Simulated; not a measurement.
# MgTe: how the free axis answers a strain

MgTe, P6_3/mmc, a = 4.234 Å, c = 6.878 Å. This isn't the usual stable structure of the compound. The program: PBE, PAW, 420 eV, Γ-centred 6×6×4 mesh on 4 atoms, Gaussian smearing 0.02 eV; no spin polarisation. Series: uniaxial strain along c, with a, b and atoms relaxed; x is the strain in per cent. y is the change of a in per cent of 4.234 Å.

| x (%) | y (%) |
| --- | --- |
| -3.0 | ? |
| -2.0 | 0.47 |
| -1.0 | 0.22 |
| 0.0 | 0.00 |
| 1.0 | -0.22 |
| 2.0 | -0.44 |
| 3.0 | -0.64 |

Problem. Fit y = c1 x + c2 x² to the other rows, say what c1 measures, and predict the missing y.

Solution. Least squares on the rows shown. y = −0.2256 x + 0.003915 x². So −c1 = 0.226 is Poisson's ratio for this pair of axes. At x = -3.0 the fit asked for gives 0.71 %. The run gave 0.73 %, so the fit is 0.02 % too low, a small miss on the scale of the series.

Run times: 14 of the runs behind this (inputs of 4 atoms) took 2.1 to 22 s of wall time each (median 12 s), on one thread of Arm Neoverse V2 or Intel Xeon 6975P-C (Granite Rapids). The hosts were shared with other jobs. The program was a development build.
